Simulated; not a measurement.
# LuN (Fm-3m): phonons with PBE

Aim: the phonons of LuN with PBE.

Program: an electronic-structure code. These are calculated values, not measurements. Logs are shortened: lines on timing, memory, paths and dates and some standing lists are left out, and cuts for length are marked.

### Step 1. The structure

Symmetry: Fm-3m, No. 225, cubic system. Conventional cell: a = 4.766 Å, b = 4.766 Å, c = 4.766 Å, α = 90.00°, β = 90.00°, γ = 90.00°. Lu (site symmetry m-3m) is surrounded by 6 N at 2.38 Å. N (site symmetry m-3m) has 6 Lu at 2.38 Å as nearest neighbours.

### Step 2. Phonons, PBE

input.yaml reads:

```yaml
crystal:
  lattice:
    - [0.0, 2.383, 2.383]
    - [2.383, 0.0, 2.383]
    - [2.383, 2.383, 0.0]
  atoms:
    - { symbol: Lu, position: [0.0, 0.0, 0.0] }
    - { symbol: "N", position: [0.5, 0.5, 0.5] }
hamiltonian:
  xc: pbe
  pseudopotentials: { kind: paw }
kpoints:
  mp_grid: { grid: [7, 7, 7] }
scf:
  occupations: { method: fermi_dirac, width: 0.05 }
phonons:
  method: dfpt
```

Potentials or basis: built-in PAW.

Started as:

```
> dft run input.yaml --threads 2 --pin off --max-ram 5632MiB --backend cpu --events-out ev --progress --plain --runs-dir out
```

Log:

```text
Warning: RAYON_NUM_THREADS=2 ignored (pool sized by the plan → 2); use --threads N
Engine: dft, x86_64-unknown-linux-gnu
Pseudopotentials: kind: paw
Pseudopotential: Lu, paw, valence charge 25, recommended cutoff 420 eV (normal), Lu.paw
Pseudopotential: N, paw, valence charge 5, recommended cutoff 420 eV (normal), N.paw
Functional definition: PBE
  parameter kappa = 0.804
  parameter beta = 0.06672455060314922
  exchange = pbe_x(kappa = kappa, mu = beta*pi^2/3)
  correlation = pbe_c(beta = beta)
Crystal: 2 atoms, lattice volume = 27.065 Å³
Basis set: ecut = 420 eV, 531 PW (Γ), exchange–correlation on 48×48×48 points (8 copies of the dense FFT grid, shifted against one another)
Bands: 19, of which v1, the nominal top of the filled ones, is band 15 counted from 1 (14 counted from 0)
Symmetry: 48 space group operations
k-points: 40 of 343 (irreducible under 8 space group operations, time reversal used)
Non-local potential: Lu, projectors of the file, l = 0: 3, l = 1: 2, l = 2: 2, l = 3: 3
Non-local potential: N, projectors of the file, l = 0: 2, l = 1: 2, l = 2: 1
PAW form: soft (Blöchl's): semilocal exchange-correlation on the pseudo side does not see the compensation charge
PAW one-centre angular grid: Lu, 590 points (default); XC on 64 Gauss nodes
PAW one-centre angular grid: N, 110 points (default); XC on 64 Gauss nodes
Initial density: superposition of atomic densities (neutral atoms: chi_scale 0, normalization atom), corrected by the library's trained network
Initial wavefunctions: pseudopotential atomic-orbital guess
Functional: x = pbe(κ = 0.804, μ = 0.2195149727645171), c = pbe(β = 0.06672455060314922)
SCF iter   1: F=—  HF=-15119.947825 eV  |F-HF|=—  |Δ(HF+E_count)|=         —  Δρ=8.49e-4  dr2=1.69e-4  ethr=1.77e-3  ⟨swp⟩=5.0  Hψ=4335  notcnv=0
preconditioner: auto → none  [insulator: Δε(μ)=0.424 eV  Ē_g=14.379 eV  σ=0.050 eV  W_gap=0.57  n_scr=14 (ndim 8)  ℏωp=37.8 eV  f_vac=0.000  D(μ)=0.23/eV (n_scr^D=0)  ε∞_Penn≈7.9]
SCF iter   2: F=—  HF=-15119.945568 eV  |F-HF|=—  |Δ(HF+E_count)|=   2.26e-3  Δρ=3.33e-4  dr2=1.34e-5  ethr=5.62e-7  ⟨swp⟩=4.1  Hψ=2649  notcnv=0
SCF iter   3: F=—  HF=-15119.945531 eV  |F-HF|=—  |Δ(HF+E_count)|=   3.71e-5  Δρ=2.44e-4  dr2=7.57e-6  ethr=4.45e-8  ⟨swp⟩=3.1  Hψ=1826  notcnv=0
SCF iter   4: F=—  HF=-15119.945541 eV  |F-HF|=—  |Δ(HF+E_count)|=   9.96e-6  Δρ=6.66e-5  dr2=6.11e-7  ethr=2.52e-8  ⟨swp⟩=2.2  Hψ=1383  notcnv=0
SCF iter   5: F=—  HF=-15119.945539 eV  |F-HF|=—  |Δ(HF+E_count)|=   1.66e-6  Δρ=2.70e-5  dr2=4.64e-8  ethr=2.04e-9  ⟨swp⟩=2.0  Hψ=1282  notcnv=0
SCF iter   6: F=—  HF=-15119.945539 eV  |F-HF|=—  |Δ(HF+E_count)|=   3.12e-8  Δρ=6.72e-6  dr2=3.42e-9  ethr=1.55e-10  ⟨swp⟩=3.1  Hψ=1897  notcnv=0
SCF iter   7: F=—  HF=-15119.945539 eV  |F-HF|=—  |Δ(HF+E_count)|=   5.35e-9  Δρ=7.93e-7  dr2=2.68e-11  ethr=1.14e-11  ⟨swp⟩=3.0  Hψ=1685  notcnv=0
SCF iter   8: F=—  HF=-15119.945539 eV  |F-HF|=—  |Δ(HF+E_count)|=  5.46e-11  Δρ=1.66e-7  dr2=1.64e-12  ethr=1.00e-12  ⟨swp⟩=8.8  Hψ=5074  notcnv=0
SCF iter   9: F=-15119.945539 eV  HF=-15119.945539 eV  |F-HF|=0.00e0  |Δ(HF+E_count)|=  3.64e-12  Δρ=1.61e-8  dr2=1.18e-14  ethr=1.00e-12  ⟨swp⟩=6.4  Hψ=3913  notcnv=0
SCF 1 converged in 9 iterations: F = -15119.945539 eV  dr2 = 1.18e-14
DFPT response loops at Γ: preconditioner auto → Kerker (q_TF=auto, 2.776 Å⁻¹) (partly filled bands, converged f_vac=0.000); β = 1.00, the filter's whole step (`scf.mixing.beta` (0.50) is not read by the response loops under this deck's `scf.mixing.preconditioner`; to damp them name `kerker` or `kerker_dos`, under which they read `scf.mixing.beta`, and type it under 1.00, their step now; both keys bind the ground state too); Broyden in place of MSR1
SCF converged after 9 iterations
Free energy (F): -15119.945539 eV
Harris-Foulkes:  -15119.945539 eV  (|F-HF|=0.00e0)
Internal energy: -15119.943875 eV  (E = F + TS)
E sigma→0 (E₀):  -15119.944707 eV
Entropy (-TS):   -0.001664 eV (-0.832 meV/atom)
Fermi energy:    16.665779 eV
--- Per-component energies (eV) ---
  E_band       = 151.516875
  E_kinetic    = 552.537988
  E_local      = -6177.318857  (includes V_loc(G=0)·N_el)
  E_nonlocal   = 619.605326
  E_hartree    = 2580.274394
  E_xc         = -280.953239
  E_vxc        = -338.259728  (∫ρ·V_xc dr)
  E_paw        = -7500.514925  (= ΣΔE_a)
  E_vpaw       = 334.403189  (= ΣTr[D̂ρ^β])
  E_aug_tail   = 0.000164  (compensation charges beyond the density's cutoff)
  E_ewald      = -4913.574726
  E_smearing   = -0.001664  (= −TS)
  E_closure    = -0.000000  (closes the sum)
  Σ components = -15119.945539   (vs F -15119.945539, Δ=0.00e0)
--- Band table (eV; the first three rows and the last of 40) ---
  k-point 0: bands = ["-37.9347", "-8.3988", "-8.3988", "-8.3988", "2.6602", "13.0463", "13.0463", "13.0463", "13.2278", "13.4034", "13.4034", "13.4034", "16.6841", "16.6841", "16.6841", "19.8633", "19.8633", "19.8633", "20.0005"]
  k-point 1: bands = ["-37.9261", "-8.5688", "-8.4125", "-8.4125", "3.0179", "12.9562", "13.0689", "13.0689", "13.2402", "13.3810", "13.3810", "13.4042", "15.3843", "15.9789", "15.9789", "19.9755", "20.4207", "20.4207", "21.3324"]
  k-point 2: bands = ["-37.9066", "-8.9257", "-8.4429", "-8.4429", "3.8491", "12.4774", "13.1504", "13.1504", "13.2701", "13.3380", "13.3380", "13.4060", "13.8516", "14.8485", "14.8485", "20.6076", "21.7876", "21.7876", "23.2483"]
  k-point 39: bands = ["-37.8748", "-8.8944", "-8.8804", "-8.6349", "4.0359", "12.9202", "13.2263", "13.2758", "13.3327", "13.3492", "13.3559", "13.3907", "13.8848", "14.3325", "14.6624", "20.2531", "21.7084", "24.8778", "25.0002"]
--- Phonons (Γ-DFPT): 2 representative perturbations + reference, on 40 of 343 k-points (Σ response iterations 8) ---
  k mesh reduced under 8 symmetry operations, with k and −k counted as one. Each operation leaves every solved perturbation unchanged. A smaller set is not used because it would not reduce the number of displacements times k-points to solve
  ASR residual: 3.727e-6 → 0.000e0 eV/Å²; symmetrization residual: 4.870e-7 eV/Å²
  ASR residual per site (eV/Å²): 3.73e-6 1.12e-6
  Γ frequencies (cm⁻¹): 0.00 0.00 0.00 193.38 193.38 193.38
  non-analytic LO–TO correction: not included (Born effective charges unavailable; polar crystals: no LO–TO splitting at Γ)
```

Wall time 5.7 s (2 threads of Intel Xeon Platinum 8259CL at 2.50GHz (Skylake/Cascade Lake), shared host); peak memory 0.46 GiB.

What came out:

```yaml
Free_energy: -15119.9455 eV
Band_gap_on_the_k_mesh: none (metal or under the smearing width)
Highest_phonon_frequency_at_Γ: 193 cm⁻¹
```

Phonon frequencies in cm⁻¹ (negative: imaginary):
```csv
q point,frequencies
"(0.000, 0.000, 0.000)",0 0 0 193 193 193
```

Spin-orbit coupling is left out, which matters for the levels of Lu.
